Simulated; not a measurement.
Crystal: CuO.

```
Cu O
1.0
    -2.34185    1.71130    0.00000
     0.85003    0.00000   -5.05787
    -2.34185   -5.13390    0.00000
Cu O
4 4
Direct
  0.24800 0.00060 0.24330
  0.74800 0.00060 0.74330
  0.99800 0.50060 0.49330
  0.49800 0.50060 0.99330
  0.70720 0.75060 0.28410
  0.20720 0.75060 0.78410
  0.78880 0.25060 0.20250
  0.30482 0.24579 0.75612
```

Base run:

| Item | Value |
| --- | --- |
| Program | unnamed code |
| Functional | LDA |
| Potentials or basis | built-in PAW |
| Cutoff | 420 eV (not typed: the program's choice for these potentials) |
| k mesh | 9 × 5 × 5 |
| Occupations | fermi-dirac, width 0.05 eV |
| Spin | no spin polarisation |

Its results: band gap on the k mesh none (metal or under the smearing width); pressure -6.5 GPa; largest force 2.318 eV/Å.

**Question.** The run is repeated on the same cell with these changes: functional from LDA to PBE; cutoff from 420 eV (not typed: the program's choice for these potentials) to 500 eV. What comes out?

**Answer.** Band gap on the k mesh none (metal or under the smearing width); pressure 8.9 GPa; largest force 2.627 eV/Å.

PBE binds less tightly than LDA, so the same cell stands under more pressure.

Caveats: the run has no spin polarisation; semilocal functionals often make such compounds metallic where correlation or magnetic order opens a gap, which also shifts bond lengths; forces of over 1 eV/Å show positions far from the minimum, so gaps and moduli don't describe the material at rest; the PAW data sets come from PBE, with cores solved anew for the run's functional, which leaves a small shift of forces and pressure (some runs).

Wall-clock times with 8 atoms in the input: PBE single point, 23 s; LDA band structure, 32 s. They ran on 4 threads of Arm Neoverse V2. Launch command: `dft run input.yaml --threads 4 --pin off --max-ram 11264MiB --backend cpu --events-out ev --progress --plain --runs-dir out`. The times give a sense of scale, and aren't a controlled comparison. The hosts were shared, and the program was a development build.
